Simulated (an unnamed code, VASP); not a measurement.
This is a calculation of Cu for the unnamed code.

The input input.yaml:

```yaml
crystal:
  lattice:
    - [2.5137785214, 0.0, 0.0]
    - [-1.2568892608, 2.1769960591, 0.0]
    - [0.0, 0.0, 8.2063649859]
  atoms:
    - { symbol: Cu, position: [0.6666666667, 0.3333333333, 0.75] }
    - { symbol: Cu, position: [0.0, 0.0, 0.5] }
    - { symbol: Cu, position: [0.3333333333, 0.6666666667, 0.25] }
    - { symbol: Cu, position: [0.0, 0.0, 0.0] }
hamiltonian:
  xc: pbe
  pseudopotentials: { kind: paw }
kpoints:
  mp_grid: { grid: [12, 12, 4] }
scf:
  occupations: { method: fermi_dirac, width: 0.05 }
output:
  forces: true
  stress: true
  eigenvalues: true
```

Potentials or basis: unnamed-code PAW.

Launch:

```sh
$ dft run input.yaml --threads 2 --pin off --max-ram 5120MiB --backend cpu --events-out ev --progress --plain --runs-dir out
```

Q: Translate it to VASP 6.6.1. Potentials there: VASP PAW PBE potentials, release 64 (Cu).

A: As run (the cutoff follows the program's own potentials):

The input INCAR:

```
ALGO = Fast
EDIFF = 1E-6
ENCUT = 520
GGA = PE
ISIF = 2
ISMEAR = -1
LASPH = T
LCHARG = F
LREAL = F
LWAVE = F
NBANDS = 30
NELM = 80
PREC = Accurate
SIGMA = 0.05
```

File KPOINTS:

```
k-points
0
Gamma
  12 12 4
```

The input POSCAR:

```
Cu
1.0
    2.5137785214      0.0000000000      0.0000000000
   -1.2568892608      2.1769960591      0.0000000000
    0.0000000000      0.0000000000      8.2063649859
Cu
4
Direct
    0.6666666667      0.3333333333      0.7500000000
    0.0000000000      0.0000000000      0.5000000000
    0.3333333333      0.6666666667      0.2500000000
    0.0000000000      0.0000000000      0.0000000000
```

Potentials or basis: VASP PAW PBE potentials, release 64 (Cu).

Run with:

```sh
$ cat potpaw_PBE.64/Cu/POTCAR > POTCAR
$ mpirun -np 1 vasp_std > vasp.out
```

Both were run:

|  | VASP | unnamed code | unnamed code less VASP |
| --- | --- | --- | --- |
| gap on the k mesh at the Fermi level (eV) | none | none | - |
| pressure (GPa) | 11.1 | 10.5 | -0.59 |
| largest component of the traceless stress (GPa) | 0.35 | 0.32 | -0.024 |

A gap of «none» marks a metal or a gap that the smearing closes. The two sets of potentials don't hold the same shells in valence.

How long it took:

|  | unnamed code | VASP |
| --- | --- | --- |
| wall time | 2.5 s | not given |
| run on | 2 threads | 1 core |
| processor | Arm Neoverse V2 | Intel Xeon 6975P-C (Granite Rapids) |
| launch command | `dft run input.yaml --threads 2 --pin off --max-ram 5120MiB --backend cpu --events-out ev --progress --plain --runs-dir out` | `mpirun -np 1 vasp_std > vasp.out` |

Each time is that of a single run on a shared host, so it is rough. A time includes anything else that the run computed. The unnamed code was a development build. These times show the scale of the cost.
